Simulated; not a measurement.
ScF₃, DFT, PBE, PAW with the program's default frozen-core files, scalar-relativistic, run on 1 thread of Intel(R) Xeon(R) Platinum 8259CL CPU @ 2.50GHz (Skylake/Cascade Lake) on a shared host.

The cell is a database entry far from equilibrium at this level of theory, probably a faulty or high-pressure entry; it serves as a test geometry alone. It is an old determination, and later ones may differ.

Command: `dft run input.yaml --threads 1 --pin off --max-ram 3072MiB --backend cpu --events-out ev --progress --plain --runs-dir out`

```yaml
crystal:
  lattice:
    - [2.8334174253, 1.6358743132, 2.3392618725]
    - [-2.8334174253, 1.6358743132, 2.3392618725]
    - [0.0, -3.2717486264, 2.3392618725]
  atoms:
    - { symbol: Sc, position: [0.0, 0.0, 0.0] }
    - { symbol: F, position: [0.5, 0.275, 0.725] }
    - { symbol: F, position: [0.725, 0.5, 0.275] }
    - { symbol: F, position: [0.275, 0.725, 0.5] }
kpoints:
  mp_grid: { grid: [8, 8, 8] }
  band_path:
    path:
      - [0.0, 0.0, 0.0]
      - [0.5, 0.5, 0.5]
      - [0.5073083192, 0.4926916808, 0.5]
      - [0.5, -0.4926916808, 0.4926916808]
      - [0.5, 0.0, 0.0]
      - [0.0, 0.0, 0.0]
      - [0.4963458404, -0.4963458404, 0.0]
      - [0.5036541596, 0.0, 0.4963458404]
      - [0.5, 0.0, 0.5]
    npoints: 14
scf:
  occupations: { method: fermi_dirac, width: 0.01 }
hamiltonian:
  xc: pbe
  pseudopotentials: { kind: paw }
output:
  forces: true
  stress: true
  eigenvalues: true
  efg: { contact_densities: true }
  populations: true
  bader: true
  dos: { projected: true, de: 0.2, e_range: [-14, 8] }
  write_density: true
  write_potential: true
  elf: true
  volumetric_format: npy
```

(1) How large is the problem that the program sets up?

(2) About how long does it take, and how much memory does it use?

(3) And the same cell and mesh by LAPW (all electrons), asked for forces, stress, eigenvalues, populations, dos and the same band path, on the same hardware?

(4) And the same cell and mesh by all-electron PAW (datasets made for this crystal), asked for forces, stress, eigenvalues, efg and the same band path, on the same hardware?

## Answers

(1) 65 irreducible k-points, 1273 plane waves at Γ, 20 bands.

(2) 49 s of wall time for 7 SCF iterations, with a peak of 0.47 GiB. Times on shared machines scatter by tens of per cent.

(3) 85 s, peak memory 0.47 GiB.

(4) 66 s, peak memory 0.72 GiB.
